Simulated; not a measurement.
A 5-atom cell of CsHgF3 started from a crystallographic database, relaxed with r2SCAN, was run in a PAW code under altered settings. All numbers are computed, without spin polarisation but where a row says otherwise.

```
CELL_PARAMETERS angstrom
4.58537 0.00000 0.00000
0.00000 4.58537 0.00000
0.00000 0.00000 4.58537
ATOMIC_POSITIONS crystal
Cs 0.00000 0.00000 0.00000
Hg 0.50000 0.50000 0.50000
F 0.00000 0.50000 0.50000
F 0.50000 0.00000 0.50000
F 0.50000 0.50000 0.00000
```

The base run's other keys:
```yaml
kpoints:
  mp_grid: { grid: [4, 4, 4] }
hamiltonian:
  xc: hse06
scf:
  occupations: { method: fixed }
  n_extra_bands: 5
```

It takes 13 iterations with 1863 plane waves at 420 eV and 10 k points, and leaves a mean stress of +0.95 GPa. The gap over this mesh is 2.430 eV. It ran on 4 threads of Arm Neoverse N1, with other jobs on the host.

Outcomes, with energy and stress as changes against the base:
```
                                 setting    outcome  ΔF (meV/atom)  Δ mean stress (GPa)  gap on the mesh (eV)  iterations  wall time
PBE hybrid, exx coeff 0.5, omega 0.5 1/Å  converged              –                 -1.3                 3.014          18       35 s
        scf.exx.singularity: regularized  converged           -0.2                  0.0                 2.430          13       31 s
 scf.occupations: methfessel_paxton 0.05  converged            0.0                  0.0                 2.430          13       31 s
```
A dash marks a value that wasn't obtained or can't be compared. Stress is positive in compression. The base took 30 s.

- PBE hybrid, exx coeff 0.5, omega 0.5 1/Å. That is 50 % exact exchange, screened with ω = 0.5 1/Å, against HSE06's 25 % screened at 0.208 1/Å. The mean stress moves by -1.3 GPa and the gap on the mesh by +0.583 eV (to 3.014). Totals of different functionals aren't comparable.

Within 1 meV an atom, 0.1 GPa and 0.005 eV of the base stay: scf.exx.singularity: regularized; scf.occupations: methfessel_paxton 0.05.

Spin-orbit coupling is left out; in compounds of Pb, Bi, Tl or Hg it can lower a gap by up to about 1 eV, split its edges or invert the bands.

The program warns that its thresholds are loose for a hybrid's stress.

The meshes of the hybrids are coarse, so their gaps aren't converged to the digits shown.
